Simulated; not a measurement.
BiPO4:

```
Bi P O
1.0
     4.71744    0.00000    0.00000
     0.00000    7.16707    0.00000
    -0.44416    0.00000    4.70068
Bi P O
2 2 8
Direct
  0.13366 0.75000 0.13618
  0.86634 0.25000 0.86382
  0.65435 0.75000 0.65834
  0.34565 0.25000 0.34166
  0.33445 0.75000 0.69081
  0.66555 0.25000 0.30919
  0.31299 0.25000 0.66111
  0.19261 0.08206 0.18850
  0.80739 0.58206 0.81150
  0.80739 0.91794 0.81150
  0.68701 0.75000 0.33889
  0.19261 0.41794 0.18850
```

The cell comes from a database or a generator and needn't be the stable form of this composition.

Base run:

- Program: an electronic-structure code
- Functional: PBEsol
- Potentials or basis: all-electron LAPW, scalar-relativistic
- Cutoff: 567 eV (chosen from the basis error)
- Basis error allowed: 0.002 eV/atom
- k mesh: 6 × 4 × 6
- Occupations: fermi-dirac, width 0.05 eV
- Spin: no spin polarisation

Its results: band gap on the k mesh 3.77 eV, indirect (least direct gap 4.08 eV); pressure 2.3 GPa; largest force 0.582 eV/Å.

**Question.** The run is repeated on the same cell with these changes: functional from PBEsol to LDA. What comes out?

**Answer.** Band gap on the k mesh 3.72 eV, indirect (least direct gap 4.04 eV); pressure -2.1 GPa; largest force 0.328 eV/Å.

LDA binds more tightly than PBEsol, so the same cell stands under less pressure.

Caveats: spin-orbit coupling is left out, which as a rule narrows the gap of such compounds by several tenths of an eV.

Wall times with 12 atoms in the input: LDA band structure, 8.1 min; PBEsol band structure, 8.3 min. They ran on 8 threads of Intel Xeon at 2.5 GHz (Skylake/Cascade Lake). Launch command: `dft run input.yaml --threads 8 --pin off --max-ram 24576MiB --backend cpu --events-out ev --progress --plain --runs-dir out`. This isn't a like-for-like benchmark. The hosts were shared, and the program was a development build.
